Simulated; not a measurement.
Fe2N, space group P-6m2, a scan of the Hubbard U

Program: an electronic-structure code, Python API.

Contents of `fe2n.xyz`:
```text
3
Lattice="2.61590159 0.0 0.0 -1.3079508 2.26543723 0.0 0.0 0.0 4.709943" Properties=species:S:1:pos:R:3:initial_magmoms:R:1 pbc="T T T"
Fe    0.00000000    0.00000000    3.58390396  3.50
Fe    0.00000000    0.00000000    1.12603904  3.50
N    -0.00000001    1.51029150    2.35497150  0.00
```

The cells in order, each with its output:

```python
import dft as az
import numpy as np
```

```python
def count_gap(report):
    # lowest empty less highest filled band, counting bands; zero where they overlap
    return max(report.get("gap_by_band_count_ev") or 0.0, 0.0)
```

```python
system = az.Crystal.from_extxyz("fe2n.xyz")
```

```python
len(system.resolved().sites)
```

    3

```python
base = (
    system.calculation()
    .functional("PBEsol")
    .basis(34 * az.Ry)
    .kpoints(12, 12, 6)
    .occupations("fermi_dirac", width=0.1)
    .spin("collinear")
    .scf(tolerance=1e-09)
    .band_table()
)
rows = []
for u in [0.0, 2.0, 4.0, 6.0]:
    r = base.hubbard("Fe", "d", u_eff=u).run().report
    shell = r["hubbard"]["n_scf"]
    rows.append((u, count_gap(r), sum(shell) / len(shell), max(abs(m) for m in r["site_moments_mub"]), r["n_iterations"]))
lines = [",".join(["U_eff eV", "gap by band count eV", "Fe d occupation (projector)", "largest moment muB", "iterations"])] + [",".join(f"{v:.4f}" if isinstance(v, float) else str(v) for v in row) for row in rows]
print("\n".join(lines))
with open("plus_u.csv", "w") as handle:
    handle.write("\n".join(lines) + "\n")
print("eigenvalues of the first occupation matrix at the last U, by spin:")
for channel in r["hubbard"]["n_eig"][0]:
    print("  ", " ".join(f"{n:.3f}" for n in channel))
```

    RunWarning: iteration 1: there is no memory in which an SCF minimises its free energy, or in which one mixes in the place of another whose close was not accepted (`scf.algorithm`, `scf.convergence.dm_fallback`, `scf.lower_state_search`): it takes a memory limit of about 3.39 GiB, over the 2.69 GiB that it is held to. This SCF is mixed; the run can end on another state than with more memory, one [...]
    RunWarning: the run takes no state from an SCF along what the orbitals of the run's state read of its open shells (or to have them read: on a GPU, or by another smearing), with 11 of the crystal's symmetry operations given up (436 k-points in place of 76): the memory left no room for the minimisation of its SCF, so that no field was tried
    U_eff eV,gap by band count eV,Fe d occupation (projector),largest moment muB,iterations
    0.0000,0.0000,6.8010,0.7496,15
    2.0000,0.0000,6.7543,1.8564,23
    4.0000,0.0000,6.6771,2.3919,2
    6.0000,0.0000,6.6490,2.5193,2
    eigenvalues of the first occupation matrix at the last U, by spin:
       0.898 0.905 0.968 0.977 0.982
       0.063 0.161 0.201 0.607 0.887

From U = 0 to 6 eV the largest site moment goes from 0.75 to 2.52 μB.

The magnetic order follows from the starting moments and needn't be the lowest. For a metal this k-point mesh is coarse: on a finer one energies can move by several to tens of meV an atom and pressures by half a GPa or more, differences at one mesh by less. A gap by band count of zero or less means overlapping bands, a metal. This cell is a computed structure, which may not be the phase found in nature. Gaps and levels are Kohn-Sham values on a finite set of k-points. Warnings are shown shortened and without file and line. Shell occupations and the effect of U depend on the projectors; a run with no .spin step is spin-unpolarised, and each U may end in a state that isn't the lowest. Run time: 10 min on 1 thread of Intel(R) Xeon(R) 6975P-C (Granite Rapids), with other jobs on the host, peak memory 1.9 GiB.
